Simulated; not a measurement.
BeSe, 2 atoms in the cell. Symmetry: F-43m, No. 216, cubic system. The conventional cell has a = 5.070 Å, b = 5.070 Å, c = 5.070 Å, α = 90.00°, β = 90.00°, γ = 90.00°. Se (site symmetry -43m) has 4 Be at 2.20 Å as nearest neighbours. Around Be (site symmetry -43m) lie 4 Se at 2.20 Å. 

* Program: an electronic-structure code
* Task: band structure
* Functional: PBEsol
* Potentials or basis: built-in PAW
* Cutoff: 420 eV (not typed: the program's choice for these potentials)
* k mesh: 9 × 9 × 9
* Occupations: fermi-dirac, width 0.05 eV
* Spin: no spin polarisation
* Path: [["G", "X", "W", "K", "G", "L", "U", "W", "L", "K"], ["U", "X"]]
* Points for each segment of the path: 14

Potentials or basis: built-in PAW.

Launch:

```bash
$ dft run input.yaml --threads 2 --pin off --max-ram 5632MiB --backend cpu --events-out ev --progress --plain --runs-dir out
```

Hardware: 2 threads of Arm Neoverse V2, with other jobs on the host.

Q: Estimate the wall time of this run.

A: It took 2 s on 2 threads of Arm Neoverse V2, on a shared host, peak memory 0.28 GiB. Counts: scf iterations 6, plane waves 609, k points 35, bands 15.
